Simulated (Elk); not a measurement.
# DyAg: computed DOS

```yaml
crystal:
  lattice:
    - [3.62300, 0.00000, 0.00000]
    - [0.00000, 3.62300, 0.00000]
    - [0.00000, 0.00000, 3.62300]
  atoms:
    - { symbol: Dy, position: [0.50000, 0.50000, 0.50000] }
    - { symbol: Ag, position: [0.00000, 0.00000, 0.00000] }
```

The cell comes from COD entry 1509295, which wasn't checked; take it as a given geometry.

Semilocal functionals without a Hubbard term describe localised f shells poorly; where the shell is localised, the real material differs.

Runs of this kind can end on a higher state of the open shell or of the magnetic order, so this needn't be the ground state of the method.

Spin–orbit coupling is left out, though it moves levels of the heavy atoms by tenths of an eV or more.

The calculation used DFT, PBE, all-electron APW+lo, Dirac cores, scalar-relativistic bands (Elk 11.2.3 with local patches).

Sampling and basis: a Γ-centred 8×8×8 k mesh, Fermi–Dirac smearing of 0.0272 eV, R·Kmax = 8 on the mean sphere radius, lmax = 10, spin-polarised from start moments Dy1 up, ending with a cell moment of 4.77 μB; no run of a second program bears this one out, and levels, gaps and moments can depend on Elk's basis and start.

States per eV and cell, averaged over 0.6 eV, from -6.7 to 6.4 eV, with energies (bin centres) from the Fermi level; empty bins are left out. The partial columns, the largest 4 alone, are parts inside the muffin-tin spheres by angular momentum, or the part between the spheres (interstitial), summed over atoms of an element and both spins.

```json
{"E (eV)": "-6.5", "spin-up": "0.01", "spin-down": "0.00", "Dy f": "0.00", "Ag d": "0.00", "interstitial": "0.00", "Dy d": "0.00"}
{"E (eV)": "-5.9", "spin-up": "0.08", "spin-down": "0.04", "Dy f": "0.00", "Ag d": "0.02", "interstitial": "0.06", "Dy d": "0.00"}
{"E (eV)": "-5.3", "spin-up": "3.04", "spin-down": "2.59", "Dy f": "0.03", "Ag d": "4.49", "interstitial": "0.78", "Dy d": "0.09"}
{"E (eV)": "-4.8", "spin-up": "5.17", "spin-down": "5.44", "Dy f": "0.08", "Ag d": "9.25", "interstitial": "0.95", "Dy d": "0.13"}
{"E (eV)": "-4.2", "spin-up": "0.82", "spin-down": "0.91", "Dy f": "0.04", "Ag d": "1.33", "interstitial": "0.22", "Dy d": "0.01"}
{"E (eV)": "-3.6", "spin-up": "3.79", "spin-down": "0.23", "Dy f": "3.45", "Ag d": "0.12", "interstitial": "0.25", "Dy d": "0.02"}
{"E (eV)": "-3.0", "spin-up": "4.53", "spin-down": "0.32", "Dy f": "4.15", "Ag d": "0.12", "interstitial": "0.31", "Dy d": "0.04"}
{"E (eV)": "-2.4", "spin-up": "4.79", "spin-down": "0.52", "Dy f": "4.21", "Ag d": "0.17", "interstitial": "0.46", "Dy d": "0.11"}
{"E (eV)": "-1.9", "spin-up": "0.34", "spin-down": "0.35", "Dy f": "0.05", "Ag d": "0.07", "interstitial": "0.26", "Dy d": "0.09"}
{"E (eV)": "-1.3", "spin-up": "0.23", "spin-down": "0.19", "Dy f": "0.02", "Ag d": "0.03", "interstitial": "0.19", "Dy d": "0.05"}
{"E (eV)": "-0.7", "spin-up": "0.64", "spin-down": "0.83", "Dy f": "0.32", "Ag d": "0.07", "interstitial": "0.56", "Dy d": "0.22"}
{"E (eV)": "-0.1", "spin-up": "0.69", "spin-down": "4.97", "Dy f": "4.35", "Ag d": "0.10", "interstitial": "0.63", "Dy d": "0.27"}
{"E (eV)": "0.5", "spin-up": "0.85", "spin-down": "3.84", "Dy f": "3.29", "Ag d": "0.09", "interstitial": "0.64", "Dy d": "0.42"}
{"E (eV)": "1.0", "spin-up": "0.96", "spin-down": "4.49", "Dy f": "3.47", "Ag d": "0.13", "interstitial": "0.86", "Dy d": "0.70"}
{"E (eV)": "1.6", "spin-up": "0.60", "spin-down": "1.23", "Dy f": "0.42", "Ag d": "0.08", "interstitial": "0.56", "Dy d": "0.61"}
{"E (eV)": "2.2", "spin-up": "0.85", "spin-down": "0.56", "Dy f": "0.03", "Ag d": "0.06", "interstitial": "0.50", "Dy d": "0.68"}
{"E (eV)": "2.8", "spin-up": "0.94", "spin-down": "0.86", "Dy f": "0.05", "Ag d": "0.07", "interstitial": "0.60", "Dy d": "0.86"}
{"E (eV)": "3.3", "spin-up": "0.70", "spin-down": "0.97", "Dy f": "0.05", "Ag d": "0.08", "interstitial": "0.54", "Dy d": "0.77"}
{"E (eV)": "3.9", "spin-up": "1.08", "spin-down": "0.65", "Dy f": "0.04", "Ag d": "0.11", "interstitial": "0.51", "Dy d": "0.89"}
{"E (eV)": "4.5", "spin-up": "0.85", "spin-down": "0.97", "Dy f": "0.03", "Ag d": "0.12", "interstitial": "0.50", "Dy d": "1.03"}
{"E (eV)": "5.1", "spin-up": "0.19", "spin-down": "0.91", "Dy f": "0.02", "Ag d": "0.07", "interstitial": "0.29", "Dy d": "0.63"}
{"E (eV)": "5.7", "spin-up": "0.42", "spin-down": "0.27", "Dy f": "0.02", "Ag d": "0.03", "interstitial": "0.20", "Dy d": "0.32"}
{"E (eV)": "6.2", "spin-up": "0.97", "spin-down": "0.36", "Dy f": "0.03", "Ag d": "0.03", "interstitial": "0.33", "Dy d": "0.71"}
```

Task: Which of the resolved shells contributes most within 0.3 eV of the Fermi level?

Result: Dy f, with 75 % of all states there; Dy d follows with 6 %.

Task: Where is the centre of the filled Dy f states between -15 eV and the top of the filled states?

Result: -2.42 eV from the Fermi level.

A run of the Elk calculation behind this (2 atoms in its input) took 2.9 min of wall time on one thread of Arm Neoverse V2. Launch command: `OMP_NUM_THREADS=1 elk`. The host was shared with other jobs, which can slow a run.
